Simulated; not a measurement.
# ZrS (Fm-3m): convergence with scf convergence dr2 threshold

Aim: find how far scf convergence dr2 threshold must go before the results for ZrS settle, at PBE. This setting moves, with any that are tied to it; all else stays.

Everything below comes from runs of the program. Logs are shortened: lines on timing, memory, paths and dates and some standing lists are left out, and cuts for length are marked.

## 1. Starting point

The structure is cubic, space group Fm-3m (No. 225). The conventional cell has a = 5.250 Å, b = 5.250 Å, c = 5.250 Å, α = 90.00°, β = 90.00°, γ = 90.00°. Zr (site symmetry m-3m) has 6 S at 2.62 Å as nearest neighbours. S (site symmetry m-3m) has 6 Zr at 2.62 Å as nearest neighbours.

## 2. With scf convergence dr2 threshold 0.01

input.yaml reads:

```yaml
crystal:
  lattice:
    - [0.0, 2.625, 2.625]
    - [2.625, 0.0, 2.625]
    - [2.625, 2.625, 0.0]
  atoms:
    - { symbol: Zr, position: [0.0, 0.0, 0.0] }
    - { symbol: S, position: [0.5, 0.5, 0.5] }
hamiltonian:
  xc: pbe
  pseudopotentials: { kind: paw }
kpoints:
  mp_grid: { grid: [7, 7, 7] }
scf:
  occupations: { method: gaussian, width: 0.05 }
  convergence: { dr2_threshold: 0.01 }
output:
  forces: true
  stress: true
  eigenvalues: true
```

Potentials or basis: built-in PAW.

The run is started by

```console
> dft run input.yaml --threads 2 --pin off --max-ram 5632MiB --backend cpu --events-out ev --progress --plain --runs-dir out
```

It took 0.94 s on 2 threads of Arm Neoverse V1, shared host; peak memory 0.28 GiB.

Results:

```yaml
Free_energy: -5088.6906 eV
Pressure: -1.6 GPa
Band_gap_on_the_k_mesh: none (metal or under the smearing width)
```

## 3. With scf convergence dr2 threshold 0.001

Changes to input.yaml since step 2:

```diff
@@ -15,3 +15,3 @@
   occupations: { method: gaussian, width: 0.05 }
-  convergence: { dr2_threshold: 0.01 }
+  convergence: { dr2_threshold: 0.001 }
 output:
```

Potentials or basis: built-in PAW.

The run is started by

```console
> dft run input.yaml --threads 2 --pin off --max-ram 5632MiB --backend cpu --events-out ev --progress --plain --runs-dir out
```

Run time: 1 s. Hardware: 2 threads of Arm Neoverse V1, shared host; peak memory 0.28 GiB.

Results:

```
Free energy            : -5088.6906 eV
Pressure               : -1.6 GPa
Band gap on the k mesh : none (metal or under the smearing width)
```

## 4. With scf convergence dr2 threshold 0.0001

Changes to input.yaml since step 3:

```diff
@@ -15,3 +15,3 @@
   occupations: { method: gaussian, width: 0.05 }
-  convergence: { dr2_threshold: 0.001 }
+  convergence: { dr2_threshold: 0.0001 }
 output:
```

The run is started by

```console
> dft run input.yaml --threads 2 --pin off --max-ram 5632MiB --backend cpu --events-out ev --progress --plain --runs-dir out
```

It took 0.73 s on 2 threads of Arm Neoverse V1, shared host; peak memory 0.28 GiB.

Results:

```
Free energy            : -5088.6906 eV
Pressure               : -1.6 GPa
Band gap on the k mesh : none (metal or under the smearing width)
```

## 5. With scf convergence dr2 threshold 1e-05

Changes to input.yaml since step 4:

```diff
@@ -15,3 +15,3 @@
   occupations: { method: gaussian, width: 0.05 }
-  convergence: { dr2_threshold: 0.0001 }
+  convergence: { dr2_threshold: 1.0e-05 }
 output:
```

The run is started by

```console
> dft run input.yaml --threads 2 --pin off --max-ram 5632MiB --backend cpu --events-out ev --progress --plain --runs-dir out
```

It took 1 s on 2 threads of Arm Neoverse V1, shared host; peak memory 0.28 GiB.

Results:

| Quantity | Value |
| --- | --- |
| Free energy | -5088.6906 eV |
| Pressure | -1.6 GPa |
| Band gap on the k mesh | none (metal or under the smearing width) |

## 6. With scf convergence dr2 threshold 1e-06

Changes to input.yaml since step 5:

```diff
@@ -15,3 +15,3 @@
   occupations: { method: gaussian, width: 0.05 }
-  convergence: { dr2_threshold: 1.0e-05 }
+  convergence: { dr2_threshold: 1.0e-06 }
 output:
```

Potentials or basis: built-in PAW.

The run is started by

```console
> dft run input.yaml --threads 2 --pin off --max-ram 5632MiB --backend cpu --events-out ev --progress --plain --runs-dir out
```

Wall time 0.89 s (2 threads of Arm Neoverse V1, shared host); peak memory 0.28 GiB.

It converged, with:

```
Free energy            : -5088.6906 eV
Pressure               : -1.6 GPa
Band gap on the k mesh : none (metal or under the smearing width)
```

## 7. With scf convergence dr2 threshold 1e-07

Changes to input.yaml since step 6:

```diff
@@ -15,3 +15,3 @@
   occupations: { method: gaussian, width: 0.05 }
-  convergence: { dr2_threshold: 1.0e-06 }
+  convergence: { dr2_threshold: 1.0e-07 }
 output:
```

The run is started by

```console
> dft run input.yaml --threads 2 --pin off --max-ram 5632MiB --backend cpu --events-out ev --progress --plain --runs-dir out
```

It took 0.92 s on 2 threads of Arm Neoverse V1, shared host; peak memory 0.27 GiB.

Results (log left out):

```yaml
Free_energy: -5088.6906 eV
Pressure: -1.6 GPa
Band_gap_on_the_k_mesh: none (metal or under the smearing width)
```

## 8. With scf convergence dr2 threshold 1e-09

Changes to input.yaml since step 7:

```diff
@@ -15,3 +15,3 @@
   occupations: { method: gaussian, width: 0.05 }
-  convergence: { dr2_threshold: 1.0e-07 }
+  convergence: { dr2_threshold: 1.0e-09 }
 output:
```

The run is started by

```console
> dft run input.yaml --threads 2 --pin off --max-ram 5632MiB --backend cpu --events-out ev --progress --plain --runs-dir out
```

It took 0.86 s on 2 threads of Arm Neoverse V1, shared host; peak memory 0.28 GiB.

The run converged. Its results:

- Free energy: -5088.6906 eV
- Pressure: -1.6 GPa
- Band gap on the k mesh: none (metal or under the smearing width)

## 9. With scf convergence dr2 threshold 1e-11

Changes to input.yaml since step 8:

```diff
@@ -15,3 +15,3 @@
   occupations: { method: gaussian, width: 0.05 }
-  convergence: { dr2_threshold: 1.0e-09 }
+  convergence: { dr2_threshold: 1.0e-11 }
 output:
```

Potentials or basis: built-in PAW.

The run is started by

```console
> dft run input.yaml --threads 2 --pin off --max-ram 5632MiB --backend cpu --events-out ev --progress --plain --runs-dir out
```

Log:

```text
Warning: RAYON_NUM_THREADS=2 ignored (pool sized by the plan → 2); use --threads N
Engine: dft, aarch64-unknown-linux-gnu
Pseudopotentials: kind: paw
Pseudopotential: Zr, paw, valence charge 12, recommended cutoff 420 eV (normal), Zr.paw
Pseudopotential: S, paw, valence charge 6, recommended cutoff 420 eV (normal), S.paw
Functional definition: PBE
  parameter kappa = 0.804
  parameter beta = 0.06672455060314922
  exchange = pbe_x(kappa = kappa, mu = beta*pi^2/3)
  correlation = pbe_c(beta = beta)
Crystal: 2 atoms, lattice volume = 36.176 Å³
Basis set: ecut = 420 eV, 725 PW (Γ), exchange–correlation on 50×50×50 points (8 copies of the dense FFT grid, shifted against one another)
Bands: 13, of which v1, the nominal top of the filled ones, is band 9 counted from 1 (8 counted from 0)
Symmetry: 48 space group operations
Space group: Fm-3m (ITA 225), of the structure as read, at distance tolerance 3.3e-5 Å
k-points: 20 of 343
Non-local potential: Zr, projectors of the file, l = 0: 3, l = 1: 2, l = 2: 2, l = 3: 2
Non-local potential: S, projectors of the file, l = 0: 2, l = 1: 2, l = 2: 2
PAW form: soft (Blöchl's): semilocal exchange-correlation on the pseudo side does not see the compensation charge
PAW one-centre angular grid: Zr, 590 points (default); XC on 64 Gauss nodes
PAW one-centre angular grid: S, 110 points (default); XC on 64 Gauss nodes
Initial density: superposition of atomic densities (neutral atoms: chi_scale 0, normalization atom), corrected by the library's trained network
Initial wavefunctions: pseudopotential atomic-orbital guess
Functional: x = pbe(κ = 0.804, μ = 0.2195149727645171), c = pbe(β = 0.06672455060314922)
SCF iter   1: F=—  HF=-5088.693185 eV  |F-HF|=—  |Δ(HF+E_count)|=         —  Δρ=2.75e-3  dr2=3.00e-3  ethr=1.77e-3  ⟨swp⟩=5.3  Hψ=3246  notcnv=0
automatic band count: the SCF goes on with 17 bands, as 13 were too few: the levels above may hold too much charge
preconditioner: auto → Kerker (q_TF=auto, 2.429 Å⁻¹)  [metal: Δε(μ)=0.045 eV  Ē_g=11.472 eV  σ=0.050 eV  W_gap=0.48  n_scr=14 (ndim 8)  ℏωp=19.5 eV  f_vac=0.000  D(μ)=3.05/eV (n_scr^D=26)]
SCF iter   2: F=—  HF=-5088.690585 eV  |F-HF|=—  |Δ(HF+E_count)|=   2.60e-3  Δρ=1.40e-3  dr2=7.13e-4  ethr=1.67e-5  ⟨swp⟩=1.9  Hψ=541  notcnv=0  defer=11
SCF iter   3: F=—  HF=-5088.690569 eV  |F-HF|=—  |Δ(HF+E_count)|=   1.57e-5  Δρ=4.06e-4  dr2=5.38e-5  ethr=3.96e-6  ⟨swp⟩=2.7  Hψ=430  notcnv=0  defer=11
SCF iter   4: F=—  HF=-5088.690605 eV  |F-HF|=—  |Δ(HF+E_count)|=   3.59e-5  Δρ=1.03e-4  dr2=3.84e-6  ethr=2.99e-7  ⟨swp⟩=1.8  Hψ=314  notcnv=0  defer=11
SCF iter   5: F=—  HF=-5088.690607 eV  |F-HF|=—  |Δ(HF+E_count)|=   2.22e-6  Δρ=2.40e-5  dr2=1.66e-7  ethr=2.13e-8  ⟨swp⟩=1.8  Hψ=356  notcnv=0  defer=11
SCF iter   6: F=—  HF=-5088.690608 eV  |F-HF|=—  |Δ(HF+E_count)|=   7.93e-7  Δρ=3.96e-6  dr2=4.26e-9  ethr=9.20e-10  ⟨swp⟩=2.9  Hψ=470  notcnv=0  defer=11
SCF iter   7: F=—  HF=-5088.690608 eV  |F-HF|=—  |Δ(HF+E_count)|=   1.70e-9  Δρ=7.54e-7  dr2=1.35e-10  ethr=2.37e-11  ⟨swp⟩=2.2  Hψ=458  notcnv=0  defer=11
SCF iter   8: F=-5088.690608 eV  HF=-5088.690608 eV  |F-HF|=2.73e-12  |Δ(HF+E_count)|=  1.17e-10  Δρ=8.19e-8  dr2=1.12e-12  ethr=1.00e-12  ⟨swp⟩=8.2  Hψ=1588  notcnv=0
SCF 1 converged in 8 iterations: F = -5088.690608 eV  dr2 = 1.12e-12
SCF converged after 8 iterations
Free energy (F): -5088.690608 eV
Harris-Foulkes:  -5088.690608 eV  (|F-HF|=2.73e-12)
Internal energy: -5088.686874 eV  (E = F + TS)
E sigma→0 (E₀):  -5088.688741 eV
Entropy (-TS):   -0.003734 eV (-1.867 meV/atom)
Fermi energy:    14.624036 eV
--- Per-component energies (eV) ---
  E_band       = -72.788506
  E_kinetic    = 444.276822
  E_local      = -698.684301  (includes V_loc(G=0)·N_el)
  E_nonlocal   = 107.689995
  E_hartree    = 220.259053
  E_xc         = -260.875766
  E_vxc        = -281.361914  (∫ρ·V_xc dr)
  E_paw        = -3554.373237  (= ΣΔE_a)
  E_vpaw       = -85.227243  (= ΣTr[D̂ρ^β])
  E_aug_tail   = 0.000026  (compensation charges beyond the density's cutoff)
  E_ewald      = -1346.979466
  E_smearing   = -0.003734  (= −TS)
  E_closure    = 0.000000  (closes the sum)
  Σ components = -5088.690608   (vs F -5088.690608, Δ=0.00e0)
--- Forces (eV/Å), atoms counted from 1 ---
  atom   1  Zr    -0.00000000     0.00000000    -0.00000000
  atom   2  S      0.00000000    -0.00000000    -0.00000000
  max |Σ_I F_I| component: 2.37e-30 eV/Å
--- Stress (GPa, compression-positive) ---
       -1.588922       0.000000       0.000000
        0.000000      -1.588922      -0.000000
        0.000000      -0.000000      -1.588922
  P = ⅓ Tr σ = -1.5889 GPa (-15.889 kbar)
--- Band table (eV; the first three rows and the last of 20) ---
  k-point 0: bands = ["-35.4279", "-13.3918", "-13.3918", "-13.3918", "-1.2420", "11.0704", "11.0704", "11.0704", "13.2545", "13.2545", "13.2545", "13.9226", "13.9226", "16.4708", "21.8067", "26.6889", "26.6889"]
  k-point 1: bands = ["-35.4231", "-13.4585", "-13.3975", "-13.3975", "-0.9928", "9.8211", "10.2781", "10.2781", "13.6577", "13.6577", "13.6698", "15.0989", "15.0989", "17.5312", "22.5199", "25.4616", "25.7208"]
  k-point 2: bands = ["-35.4122", "-13.6040", "-13.4102", "-13.4102", "-0.3784", "7.9885", "9.2693", "9.2693", "14.3372", "14.6403", "14.6403", "17.3207", "17.3207", "18.8461", "22.5889", "23.3342", "23.3342"]
  k-point 19: bands = ["-35.3947", "-13.5898", "-13.5864", "-13.4882", "-0.0753", "8.1838", "8.6006", "8.9680", "14.0882", "15.2527", "16.6706", "16.8458", "17.1370", "21.2500", "22.2026", "22.5829", "24.1724"]
```

Wall time 0.84 s (2 threads of Arm Neoverse V1, shared host); peak memory 0.28 GiB.

Results:

```
Free energy            : -5088.6906 eV
Pressure               : -1.6 GPa
Band gap on the k mesh : none (metal or under the smearing width)
```

## 10. The series at a glance

| scf convergence dr2 threshold | energy less the tightest run, at zero smearing (meV/atom) | SCF cycles | CPU time (s) | peak memory (GiB) |
| --- | --- | --- | --- | --- |
| 0.01 | 0.00 | 6 | 1.5 | 0.28 |
| 0.001 | 0.00 | 6 | 1.6 | 0.28 |
| 0.0001 | 0.00 | 6 | 1.3 | 0.28 |
| 1e-05 | 0.00 | 6 | 1.6 | 0.28 |
| 1e-06 | 0.00 | 6 | 1.5 | 0.28 |
| 1e-07 | 0.00 | 6 | 1.5 | 0.27 |
| 1e-09 | 0.00 | 7 | 1.5 | 0.28 |
| 1e-11 | 0.00 | 8 | 1.5 | 0.28 |

Against the tightest run, the energy stays within 1 meV/atom from 0.01 on. The tightest run that finished is the yardstick and may itself not be fully converged.
